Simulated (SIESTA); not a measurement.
InGaP2:

```
In Ga P
1.0
     2.02737    1.17050    6.63434
    -2.02737    1.17050    6.63434
     0.00000   -2.34101    6.63434
In Ga P
1 1 2
Direct
  0.49975 0.49975 0.49975
  0.99978 0.99978 0.99978
  0.37004 0.37004 0.37004
  0.88043 0.88043 0.88043
```

The cell comes from a database or a generator and needn't be the stable form of this composition.

* Program: SIESTA 5.4.2
* Task: single point
* Functional: PBEsol
* Potentials or basis: PseudoDojo 0.4 standard (PBEsol files)
* Basis: DZP (energy shift 0.003 Ry; two zetas on semicore shells)
* Grid cutoff: 800 Ry
* Energy shift: 0.003 Ry
* k mesh: 8 × 8 × 8
* Occupations: fermi-dirac, width 0.05 eV
* Spin: no spin polarisation

On this cell: pressure -2.3 GPa; largest force 0.078 eV/Å; band gap on the k mesh 0.56 eV, direct.

The same run follows on a disturbed copy (atoms moved at random, drawn with an rms of 0.05 Å):

```
In Ga P
1.0
     2.02737    1.17050    6.63434
    -2.02737    1.17050    6.63434
     0.00000   -2.34101    6.63434
In Ga P
1 1 2
Direct
  0.49638 0.50616 0.49474
  0.01189 0.01292 0.96955
  0.38687 0.36804 0.36760
  0.87934 0.88857 0.87555
```

Problem. What does the disturbed cell give?

Solution. The energy moves by +19.8 meV/atom; pressure -1.9 GPa; largest force 1.121 eV/Å; band gap on the k mesh 0.52 eV, direct.

Forces in eV/Å, atoms in the order of the input:
```
In   0.014  0.019  0.575
Ga   0.189 -0.494  0.720
P   -0.222  0.474 -0.992
P    0.018  0.002 -0.303
```

Stress tensor (GPa, compression positive):
```
-3.11  0.10 -0.16
 0.10 -2.65  0.27
-0.16  0.27  0.13
```

Caveats: spin-orbit coupling is left out, which moves the levels of the heavy elements; the basis of atomic orbitals isn't converged, which shifts pressures, moduli and gaps.

A k mesh can miss the band edges.

Of two timed runs behind this (PBEsol single point; inputs of 4 atoms), the shorter took 7.2 min of wall time and the longer 7.8 min, on one thread of Arm Neoverse V2. Launch command of the longer: `siesta InGaP2.fdf > InGaP2.out 2>&1`. The hosts were shared with other jobs.
